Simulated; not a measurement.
The cell comes from COD entry 5910030, which wasn't checked; take it as a given geometry. It differs from other determinations. The listed cell was then made from it by scaling, straining or moving an atom.

An input for BaO: DFT, LDA, all-electron PAW with datasets made for the crystal, scalar-relativistic.

Command: `dft run input.yaml --threads 1 --pin off --max-ram 3072MiB --backend cpu --events-out ev --progress --plain --runs-dir out` The run took 11 s on 1 thread of Arm Neoverse V2, on a shared host, peak memory 0.52 GiB.

```yaml
crystal:
  lattice:
    - [0.0, 2.805, 2.75]
    - [2.805, 0.0, 2.75]
    - [2.805, 2.805, 0.0]
  atoms:
    - { symbol: Ba, position: [0.0, 0.0, 0.0] }
    - { symbol: O, position: [0.5, 0.5, 0.5] }
kpoints:
  mp_grid: { grid: [9, 9, 9] }
scf:
  occupations: { method: fermi_dirac, width: 0.02 }
hamiltonian:
  xc: lda
  pseudopotentials: { kind: all_electron, datasets: crystal }
output:
  forces: true
  stress: true
  eigenvalues: true
  efg: { contact_densities: true }
```

The results part of the log:

```
SCF 1 converged in 10 iterations: F = -223241.462199 eV  dr2 = 1.10e-8
  Residual-converged pass: ⟨swp⟩=5.0  Hψ=3134  notcnv=0  max |occ|·‖R‖ = 4.9e-6 eV (tolerance 5.3e-6 eV)  dr2=1.17e-8  dr2_onsite=8.47e-9  max |Δocc| = 0.0e0
  greatest PAW one-centre occupation: 0.959 electrons in one spin orbital (limit 2), on the O atom at site 1 (counted from 0), in its partial waves of l = 0
SCF converged after 10 iterations
Free energy (F): -223241.462199 eV
Harris-Foulkes:  -223241.462199 eV  (|F-HF|=3.17e-9)
Internal energy: -223241.462199 eV  (E = F + TS)
E sigma→0 (E₀):  -223241.462199 eV
Past the cutoff: the bands carry plane waves up to 1.75 times it, of which those up to 1.5 times it add -0.000133 eV an atom, each by itself; the spheres take 0.000100 eV an atom off the energy for waves past 1.75 times it
By the cutoff:   a pressure is off by up to 0.005 GPa (1.2 times the spheres' own share and the shells' term, over an atom's volume, and 0.004 GPa: a bound that held against runs at twice the plane waves)
Past the cutoffs: a stress includes 0.0016 GPa for waves and charges beyond them, in addition to the slope of what the spheres take
In the spheres:  the bands' charges fall short by 1.6e-6 e at most (sound up to 1e-3)
Fermi energy:    11.656554 eV
--- Per-component energies (eV) ---
  The terms above E_closure are by the made datasets' own strengths, without shells solved beside the bands.
--- Forces (eV/Å), atoms counted from 1 ---
  atom   1  Ba    -0.00000000     0.00000000     0.00000000
  atom   2  O      0.00000000     0.00000000     0.00000000
  max |Σ_I F_I| component: 2.37e-30 eV/Å
--- Stress (GPa, compression-positive) ---
       -5.812308       0.000000       0.000000
        0.000000      -5.812308       0.000000
        0.000000       0.000000      -4.595616
  P = ⅓ Tr σ = -5.4067 GPa (-54.067 kbar)
--- PAW observables at the nuclei: V_zz in 10²¹ V/m², potentials from the cell's mean, atoms counted from 1 ---
  atom   1  Ba V_zz =    -2.979397   η = 0.0000   by run symmetry: allowed
            electrostatic potential = -9620.781600 V   contact ρ = 2057083.889286 e/Å³
  atom   2  O  V_zz =    -0.730337   η = 0.0000   by run symmetry: allowed
            electrostatic potential = -624.779515 V   contact ρ = 2126.707414 e/Å³
--- Band table (eV; the first three rows and the last of 75) ---
  k-point 0: bands = ["-15.1008", "-4.0135", "0.4149", "0.4157", "0.4157", "10.1962", "10.1962", "10.2868", "13.9135", "15.2877"]
  k-point 1: bands = ["-15.0736", "-4.0990", "0.3873", "0.3980", "0.4064", "9.9526", "10.0599", "10.1201", "14.4343", "15.1266"]
  k-point 2: bands = ["-15.0034", "-4.3153", "0.3189", "0.3540", "0.3853", "9.4335", "9.7463", "9.7794", "14.9102", "15.7508"]
  k-point 74: bands = ["-14.7822", "-4.2264", "-0.9970", "-0.1656", "-0.1578", "10.2368", "10.3001", "10.6885", "12.8553", "16.8308"]
```
